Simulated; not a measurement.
# NbTe2 (P-3m1): further runs

Runs on NbTe2. Level: PBEsol. Tasks: single point, equation of state.

All numbers are computed with an electronic-structure code; they aren't measurements. Logs are shortened: lines on timing, memory, paths and dates and some standing lists are left out, and cuts for length are marked.

## (1) The crystal as given

Symmetry: P-3m1, No. 164, trigonal system. The conventional cell has a = 3.720 Å, b = 3.720 Å, c = 7.148 Å, α = 90.00°, β = 90.00°, γ = 120.00°. Te (site symmetry 3m) has 3 Nb at 2.81 Å as nearest neighbours. Nb (site symmetry -3m) has 6 Te at 2.81 Å as nearest neighbours.

Measurements of this composition are mostly on another form, of space group No. 12.

## (2) Single point, PBEsol, 26.85 Å³/atom (volume scaled by 0.94)

input.yaml

```yaml
crystal:
  lattice:
    - [3.6445149301, 0.0, 0.0]
    - [-1.822257465, 3.1562425139, 0.0]
    - [0.0, 0.0, 7.0023425338]
  atoms:
    - { symbol: Te, position: [0.3333333333, 0.6666666667, 0.25436777] }
    - { symbol: Te, position: [0.6666666667, 0.3333333333, 0.74563223] }
    - { symbol: Nb, position: [0.0, 0.0, 0.0] }
kpoints:
  mp_grid: { grid: [8, 8, 4] }
scf:
  occupations: { method: fermi_dirac, width: 0.05 }
hamiltonian:
  xc: pbesol
  pseudopotentials: { kind: all_electron, lapw: { basis_error: 0.002 } }
output:
  forces: true
  stress: true
  eigenvalues: true
```

Potentials or basis: all-electron LAPW, scalar-relativistic.

The run is started by

```bash
> dft run input.yaml --threads 2 --pin off --max-ram 6144MiB --backend cpu --events-out ev --progress --plain --runs-dir out
```

What it wrote:

```text
Warning: RAYON_NUM_THREADS=2 ignored (pool sized by the plan → 2); use --threads N
LAPW: plane waves up to 7.746 Å⁻¹, error target 2.0e-3 eV per atom; small_component_spin mean_spin; Nb in spheres of 1.355 Å, 29 of its electrons in bands, Dirac shells []; Te in spheres of 1.402 Å, 24 of its electrons in bands, Dirac shells [] (how accurate: hamiltonian.pseudopotentials.lapw.basis_error, Limitations)
Engine: dft, x86_64-unknown-linux-gnu
Pseudopotentials: kind: all_electron
Pseudopotential: Te, LAPW, valence charge 24, lapw/all_electron/scalar/gaussian/Te, Koelling and Harmon's equation, gaussian nucleus
Pseudopotential: Nb, LAPW, valence charge 29, lapw/all_electron/scalar/gaussian/Nb, Koelling and Harmon's equation, gaussian nucleus
Functional definition: PBEsol
  exchange = pbesol_x
  correlation = pbesol_c
Crystal: 3 atoms, lattice volume = 80.548 Å³
Basis set: ecut = 228.6110733242756 eV, 647 PW (Γ), exchange–correlation at level 2
Bands: 47, of which v1, the nominal top of the filled ones, is band 39 counted from 1 (38 counted from 0)
Symmetry: 12 space group operations
Space group: P-3m1 (ITA 164), of the structure as read, at distance tolerance 4.3e-5 Å
k-points: 35 of 256
Non-local potential: Te, projectors of the file, none
Non-local potential: Nb, projectors of the file, none
Initial density: superposition of atomic densities (chi_scale 0.1, normalization cell, long waves kept (reshape's long-wave potential 0.18 eV rms))
Initial wavefunctions: plane waves of lowest kinetic energy (no species holds an atomic orbital)
Functional: x = pbesol(κ = 0.804, μ = 0.12345679012345678), c = pbesol(β = 0.046)
iter 1 solved again at ethr=1.80e-3 eV; its pass at ethr=1.00e-1 eV (dr2=1.39e0 eV) is discarded
SCF iter   1: F=—  HF=-473502.814153 eV  |F-HF|=—  |Δ(HF+E_count)|=         —  Δρ=3.48e-2  dr2=1.39e0  ethr=1.80e-3  ⟨swp⟩=2.0  Hψ=10593  notcnv=0
preconditioner: auto → LDOS  [metal: Δε(μ)=0.053 eV  Ē_g=9.455 eV  σ=0.050 eV  W_gap=0.25  n_scr=36 (ndim 8)  ℏωp=17.1 eV  f_vac=0.090  D(μ)=2.36/eV (n_scr^D=22)  β→1.0]
SCF iter   2: F=—  HF=-473502.201440 eV  |F-HF|=—  |Δ(HF+E_count)|=   6.13e-1  Δρ=1.47e-2  dr2=3.09e-1  ethr=1.80e-3  ⟨swp⟩=3.0  Hψ=5336  notcnv=0
SCF iter   3: F=—  HF=-473502.143097 eV  |F-HF|=—  |Δ(HF+E_count)|=   5.83e-2  Δρ=7.53e-3  dr2=8.07e-2  ethr=4.01e-4  ⟨swp⟩=3.0  Hψ=5232  notcnv=0
SCF iter   4: F=—  HF=-473502.093765 eV  |F-HF|=—  |Δ(HF+E_count)|=         —  Δρ=2.83e-3  dr2=9.42e-3  ethr=1.05e-4  ⟨swp⟩=2.0  Hψ=4988  notcnv=0
the basis was enlarged: its passes take 183.0 KiB over the memory plan, 2 of 2 planned eigensolver slots
iter 5 solved again at ethr=8.58e-7 eV; its pass at ethr=1.22e-5 eV (dr2=6.60e-4 eV) is discarded
SCF iter   5: F=—  HF=-473502.086768 eV  |F-HF|=—  |Δ(HF+E_count)|=   7.00e-3  Δρ=6.34e-4  dr2=6.66e-4  ethr=8.58e-7  ⟨swp⟩=2.0  Hψ=8220  notcnv=0
SCF iter   6: F=—  HF=-473502.086444 eV  |F-HF|=—  |Δ(HF+E_count)|=   3.24e-4  Δρ=1.12e-4  dr2=2.25e-5  ethr=8.58e-7  ⟨swp⟩=2.0  Hψ=4861  notcnv=0
SCF iter   7: F=—  HF=-473502.086439 eV  |F-HF|=—  |Δ(HF+E_count)|=   5.81e-6  Δρ=3.27e-5  dr2=1.33e-6  ethr=2.92e-8  ⟨swp⟩=2.0  Hψ=4862  notcnv=0
SCF iter   8: F=-473502.086438 eV  HF=-473502.086438 eV  |F-HF|=7.33e-9  |Δ(HF+E_count)|=   6.61e-7  Δρ=7.51e-6  dr2=2.83e-8  ethr=1.73e-9  ⟨swp⟩=2.0  Hψ=4861  notcnv=0
SCF 1 converged in 8 iterations: F = -473502.086438 eV  dr2 = 2.83e-8
SCF converged after 8 iterations
Free energy (F): -473502.086438 eV
Harris-Foulkes:  -473502.086438 eV  (|F-HF|=7.33e-9)
Internal energy: -473502.068516 eV  (E = F + TS)
E sigma→0 (E₀):  -473502.077477 eV
Entropy (-TS):   -0.017922 eV (-5.974 meV/atom)
Fermi energy:    13.704528 eV
--- Per-component energies (eV) ---
  E_band       = -5999.863830
  E_kinetic    = 497789.802883
  E_xc         = -12607.321554
  E_electrostatic = -958684.549844  (all electrons and nuclei)
  E_smearing   = -0.017922  (= −TS)
  E_closure    = 0.000000  (closes the sum)
  E_atoms      = -473482.870285  (free atoms, spherical and without spin; not in F)
  Σ components = -473502.086438   (vs F -473502.086438, Δ=0.00e0)
  Basis errors (estimates in eV, not in F): energy 7.8e-4 per atom: plane waves 6.9e-4 (3.9e-4 summed), levels above the bands 4.0e-69, relativity 9.3e-9, radial functions 9.0e-5, core shells 5.8e-7; eigenvalues (radial functions only) 2.4e-6; not estimated: angular momenta, meshes, grids; target (lapw.basis_error) 2.0e-3; muffin-tin radii Nb 1.355 Å, Te 1.402 Å
--- Forces (eV/Å), atoms counted from 1 ---
  atom   1  Te     0.00000000    -0.00000000     0.62748445
  atom   2  Te    -0.00000000     0.00000000    -0.62748445
  atom   3  Nb     0.00000000     0.00000000     0.00000000
  max |Σ_I F_I| component: 1.11e-16 eV/Å
--- Stress (GPa, compression-positive) ---
        0.604269      -0.000000       0.000000
       -0.000000       0.604269      -0.000000
        0.000000      -0.000000       2.888911
  P = ⅓ Tr σ = 1.3658 GPa (13.658 kbar)
--- Band table (eV; the first three rows and the last of 35) ---
  k-point 0: bands = ["-329.6612", "-329.6612", "-329.6403", "-179.5227", "-179.5227", "-179.5081", "-179.5004", "-179.5004", "-145.4522", "-145.4522", "-95.5731", "-95.5731", "-95.5731", "-95.5731", "-95.5308", "-95.5308", "-41.5126", "-23.0469", "-23.0469", "-23.0428", "-23.0428", "-23.0080", "-23.0080", "-23.0076", "-23.0076", "-22.9918", "-22.9895", "-17.6205", "-17.5916", "-17.5916", "0.8229", "2.1104", "7.9758", "11.3764", "11.3764", "13.0621", "13.1199", "13.6659", "13.6659", "14.8097", "14.8097", "17.4919", "17.4919", "19.0225", "19.3007", "21.9003", "21.9003"]
  k-point 1: bands = ["-329.6612", "-329.6612", "-329.6403", "-179.5227", "-179.5227", "-179.5081", "-179.5004", "-179.5004", "-145.4522", "-145.4522", "-95.5731", "-95.5731", "-95.5731", "-95.5731", "-95.5308", "-95.5308", "-41.5126", "-23.0471", "-23.0471", "-23.0427", "-23.0427", "-23.0081", "-23.0081", "-23.0075", "-23.0075", "-22.9915", "-22.9898", "-17.6205", "-17.5916", "-17.5916", "0.9350", "1.9184", "8.4350", "11.3888", "11.3888", "11.6612", "13.6628", "13.6628", "13.9517", "14.7259", "14.7259", "17.6462", "17.6462", "19.0199", "20.1657", "21.9651", "21.9651"]
  k-point 2: bands = ["-329.6612", "-329.6612", "-329.6403", "-179.5227", "-179.5227", "-179.5081", "-179.5004", "-179.5004", "-145.4522", "-145.4522", "-95.5731", "-95.5731", "-95.5731", "-95.5731", "-95.5308", "-95.5308", "-41.5126", "-23.0474", "-23.0474", "-23.0425", "-23.0425", "-23.0081", "-23.0081", "-23.0075", "-23.0075", "-22.9908", "-22.9905", "-17.6205", "-17.5916", "-17.5916", "1.1072", "1.6713", "9.1814", "10.5730", "11.4013", "11.4013", "13.6597", "13.6597", "14.1919", "14.6475", "14.6475", "17.8013", "17.8013", "19.1213", "20.9092", "22.0048", "22.0048"]
  k-point 34: bands = ["-329.6612", "-329.6612", "-329.6403", "-179.5227", "-179.5227", "-179.5081", "-179.5004", "-179.5004", "-145.4522", "-145.4522", "-95.5732", "-95.5732", "-95.5731", "-95.5731", "-95.5308", "-95.5308", "-41.5010", "-23.0462", "-23.0379", "-23.0356", "-23.0343", "-23.0131", "-23.0125", "-23.0096", "-23.0077", "-22.9829", "-22.9825", "-17.7215", "-17.6769", "-17.5635", "2.8652", "3.0549", "8.7470", "9.1865", "9.9571", "10.4114", "10.9243", "11.3857", "14.0165", "14.7656", "15.1078", "16.7898", "17.9296", "18.9260", "19.7974", "20.6107", "20.6627"]
```

Run time: 15 s. Hardware: 2 threads of Intel Xeon at 2.70GHz, shared host; peak memory 0.46 GiB.

Results:

- Free energy: -473502.0864 eV
- Pressure: 1.4 GPa
- Largest force: 0.627 eV/Å
- Band gap on the k mesh: none (metal or under the smearing width)

Caveat: this functional lacks dispersion, which binds the layers, so the pressure and a relaxed spacing across them are unreliable.

## (3) Single point, PBEsol, 27.42 Å³/atom (volume scaled by 0.96)

input.yaml: that of step 2 with these lines changed.

```diff
@@ -2,5 +2,5 @@
   lattice:
-    - [3.6445149301, 0.0, 0.0]
-    - [-1.822257465, 3.1562425139, 0.0]
-    - [0.0, 0.0, 7.0023425338]
+    - [3.6701813738, 0.0, 0.0]
+    - [-1.8350906868, 3.1784703062, 0.0]
+    - [0.0, 0.0, 7.05165643]
   atoms:
```

Potentials or basis: all-electron LAPW, scalar-relativistic.

The run is started by

```bash
> dft run input.yaml --threads 2 --pin off --max-ram 6144MiB --backend cpu --events-out ev --progress --plain --runs-dir out
```

Wall time 16 s (2 threads of Intel Xeon at 2.70GHz, shared host); peak memory 0.45 GiB.

It converged, with:

```yaml
Free_energy: -473502.0911 eV
Pressure: -0.4 GPa
Largest_force: 0.355 eV/Å
Band_gap_on_the_k_mesh: none (metal or under the smearing width)
```

Caveat: this functional lacks dispersion, which binds the layers, so the pressure and a relaxed spacing across them are unreliable.

## (4) Single point, PBEsol, 27.99 Å³/atom (volume scaled by 0.98)

input.yaml: that of step 3 with these lines changed.

```diff
@@ -2,5 +2,5 @@
   lattice:
-    - [3.6701813738, 0.0, 0.0]
-    - [-1.8350906868, 3.1784703062, 0.0]
-    - [0.0, 0.0, 7.05165643]
+    - [3.6954937694, 0.0, 0.0]
+    - [-1.8477468846, 3.2003914837, 0.0]
+    - [0.0, 0.0, 7.1002900801]
   atoms:
```

The run is started by

```bash
> dft run input.yaml --threads 2 --pin off --max-ram 6144MiB --backend cpu --events-out ev --progress --plain --runs-dir out
```

It took 17 s on 2 threads of Intel Xeon at 2.70GHz, shared host; peak memory 0.45 GiB.

Results (log left out):

```
Free energy            : -473502.0776 eV
Pressure               : -2.1 GPa
Largest force          : 0.103 eV/Å
Band gap on the k mesh : none (metal or under the smearing width)
```

Caveat: this functional lacks dispersion, which binds the layers, so the pressure and a relaxed spacing across them are unreliable.

## (5) Single point, PBEsol, 28.56 Å³/atom

input.yaml: that of step 4 with these lines changed.

```diff
@@ -2,5 +2,5 @@
   lattice:
-    - [3.6954937694, 0.0, 0.0]
-    - [-1.8477468846, 3.2003914837, 0.0]
-    - [0.0, 0.0, 7.1002900801]
+    - [3.7204640793, 0.0, 0.0]
+    - [-1.8602320396, 3.2220164065, 0.0]
+    - [0.0, 0.0, 7.1482664684]
   atoms:
```

The run is started by

```bash
> dft run input.yaml --threads 2 --pin off --max-ram 6144MiB --backend cpu --events-out ev --progress --plain --runs-dir out
```

It took 16 s on 2 threads of Intel Xeon at 2.70GHz, shared host; peak memory 0.45 GiB.

It converged, with:

```
Free energy            : -473502.0476 eV
Pressure               : -3.5 GPa
Largest force          : 0.131 eV/Å
Band gap on the k mesh : none (metal or under the smearing width)
```

Caveat: this functional lacks dispersion, which binds the layers, so the pressure and a relaxed spacing across them are unreliable.

## (6) Single point, PBEsol, 29.13 Å³/atom (volume scaled by 1.02)

input.yaml: that of step 5 with these lines changed.

```diff
@@ -2,5 +2,5 @@
   lattice:
-    - [3.7204640793, 0.0, 0.0]
-    - [-1.8602320396, 3.2220164065, 0.0]
-    - [0.0, 0.0, 7.1482664684]
+    - [3.7451036323, 0.0, 0.0]
+    - [-1.8725518161, 3.2433548854, 0.0]
+    - [0.0, 0.0, 7.1956073611]
   atoms:
```

Potentials or basis: all-electron LAPW, scalar-relativistic.

The run is started by

```bash
> dft run input.yaml --threads 2 --pin off --max-ram 6144MiB --backend cpu --events-out ev --progress --plain --runs-dir out
```

Run time: 19 s. Hardware: 2 threads of Intel Xeon at 2.70GHz, shared host; peak memory 0.45 GiB.

It converged, with:

```yaml
Free_energy: -473502.0031 eV
Pressure: -4.8 GPa
Largest_force: 0.349 eV/Å
Band_gap_on_the_k_mesh: none (metal or under the smearing width)
```

Caveat: this functional lacks dispersion, which binds the layers, so the pressure and a relaxed spacing across them are unreliable.

## (7) Single point, PBEsol, 29.71 Å³/atom (volume scaled by 1.04)

input.yaml: that of step 6 with these lines changed.

```diff
@@ -2,5 +2,5 @@
   lattice:
-    - [3.7451036323, 0.0, 0.0]
-    - [-1.8725518161, 3.2433548854, 0.0]
-    - [0.0, 0.0, 7.1956073611]
+    - [3.7694231685, 0.0, 0.0]
+    - [-1.8847115842, 3.2644162215, 0.0]
+    - [0.0, 0.0, 7.2423333935]
   atoms:
```

The run is started by

```bash
> dft run input.yaml --threads 2 --pin off --max-ram 6144MiB --backend cpu --events-out ev --progress --plain --runs-dir out
```

It took 18 s on 2 threads of Intel Xeon at 2.70GHz, shared host; peak memory 0.45 GiB.

It converged, with:

```
Free energy            : -473501.9456 eV
Pressure               : -5.9 GPa
Largest force          : 0.551 eV/Å
Band gap on the k mesh : none (metal or under the smearing width)
```

Caveat: this functional lacks dispersion, which binds the layers, so the pressure and a relaxed spacing across them are unreliable.

## (8) Single point, PBEsol, 30.28 Å³/atom (volume scaled by 1.06)

input.yaml: that of step 7 with these lines changed.

```diff
@@ -2,5 +2,5 @@
   lattice:
-    - [3.7694231685, 0.0, 0.0]
-    - [-1.8847115842, 3.2644162215, 0.0]
-    - [0.0, 0.0, 7.2423333935]
+    - [3.7934328806, 0.0, 0.0]
+    - [-1.8967164403, 3.2852092421, 0.0]
+    - [0.0, 0.0, 7.2884641493]
   atoms:
```

The run is started by

```bash
> dft run input.yaml --threads 2 --pin off --max-ram 6144MiB --backend cpu --events-out ev --progress --plain --runs-dir out
```

Wall time 18 s (2 threads of Intel Xeon at 2.70GHz, shared host); peak memory 0.45 GiB.

It converged, with:

```yaml
Free_energy: -473501.8764 eV
Pressure: -7.0 GPa
Largest_force: 0.739 eV/Å
Band_gap_on_the_k_mesh: none (metal or under the smearing width)
```

Caveat: this functional lacks dispersion, which binds the layers, so the pressure and a relaxed spacing across them are unreliable.

## (9) Equation of state, PBEsol

Potentials or basis: all-electron LAPW, scalar-relativistic.

This step only gathers the single runs of the series.

What came out:

| Property | Result |
| --- | --- |
| Equilibrium volume | 27.27 Å³/atom |
| Bulk modulus at fixed shape and positions | 84 GPa |
| Pressure derivative of the bulk modulus | 4.4 |

Energy against volume, from the lowest point:
```tsv
volume (Å³/atom)	energy (meV/atom)
26.849	1.57
27.421	0.00
27.992	4.53
28.563	14.50
29.134	29.34
29.706	48.53
30.277	71.59
```

Caveat: the cell was scaled at fixed shape and fractional positions, which overstates the stiffness of a crystal with free parameters, most of all of layers and chains; this functional lacks dispersion, which binds the layers, so the pressure and a relaxed spacing across them are unreliable. Spin-orbit coupling is left out, which matters for the levels of Te.
